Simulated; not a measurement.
**Does relaxation matter for the field gradients of CaF2 with Cu replacing Ca?**

Start: a supercell of CaF2 (fluorite type, Fm-3m) built from a measured structure from the Crystallography Open Database (COD), with all atoms left at the host's positions.

Space group Fm-3m (No. 225); a = 10.9240 Å.

```
site  Wyckoff  site symmetry       x       y       z
  Cu       4a           m-3m  0.0000  0.0000  0.0000
 Ca2      24d           m.mm  0.2500  0.2500  0.0000
 Ca8       4b           m-3m  0.5000  0.5000  0.5000
  F9      32f            .3m  0.1250  0.1250  0.1250
 F12      32f            .3m  0.6250  0.3750  0.3750
```

One atom of each set is listed; the run and its k-mesh use a cell of 24 atoms with edges of 7.72, 7.72, 7.72 Å.

Method: Kohn–Sham DFT, PBE, plane waves and PAW, scalar-relativistic, 420 eV cutoff, Γ-centred 3×3×3 k-points, Fermi–Dirac smearing 0.01 eV, cell charge -1.

The largest force at the start is 0.53 eV/Å. Relaxing the ions at fixed cell moves them by 0.082 Å at most (atom 9, F) and 0.051 Å rms.

| site | moved (Å) | first shell before | first shell after | V_zz before (10²¹ V/m²) | η before |
| --- | --- | --- | --- | --- | --- |
| Cu | 0.000 | 8 F at 2.37 Å | 8 F at 2.45 Å | 0.00 | – |
| Ca2 | 0.000 | 8 F at 2.37 Å | 8 F at 2.34–2.38 Å | -0.72 | 0.87 |
| F9 | 0.082 | 1 Cu at 2.37 Å, 3 Ca at 2.37 Å | 3 Ca at 2.34 Å, 1 Cu at 2.45 Å | 0.62 | 0.00 |
| F12 | 0.032 | 4 Ca at 2.37 Å | 4 Ca at 2.33–2.38 Å | 0.20 | 0.00 |

Task: What are V_zz and η after the relaxation?

Result: 

```csv
site,V_zz after,η after,change of V_zz
Cu,0.00,–,0.00
Ca2,0.85,0.26,–
F9,0.65,0.00,+0.03
F12,-0.15,0.00,-0.35
```

The largest change of V_zz along a kept axis is on F12, from 0.20 to -0.15. In per cent, |V_zz| changes by +5 on F (all sites that start above 0.5, bar those whose gradient vanishes or changes sign or whose main axis turns by over 40°). V_zz changes sign on F12 (same axis). On Ca2 the largest principal value lies along another axis in the second run, so the two V_zz can't be compared directly. Other sites without a gradient aren't listed.

The defect repeats with the cell of 24 atoms, so it feels its images: sites between two images don't show the values beside a lone defect, and zeros or small values of η there can come from the images' arrangement. A uniform background compensates the cell's charge.
Before: The neighbours have not yet relaxed around the defect (largest force 0.53 eV/Å), so a real crystal will differ.
After: The relaxation keeps the site symmetry m-3m of the start, so the impurity can't leave its site; a start off the site could end lower.

Of two timed runs behind this (inputs of 24 atoms), the shorter took 10 s of wall time and the longer 18 s, on one thread of Intel Xeon 6975P-C (Granite Rapids). Launch command: `dft run input.yaml --threads 1 --pin off --max-ram 3072MiB --backend cpu --events-out ev --progress --plain --runs-dir out`. The machines were shared, so the times are rough. The program was a development build.
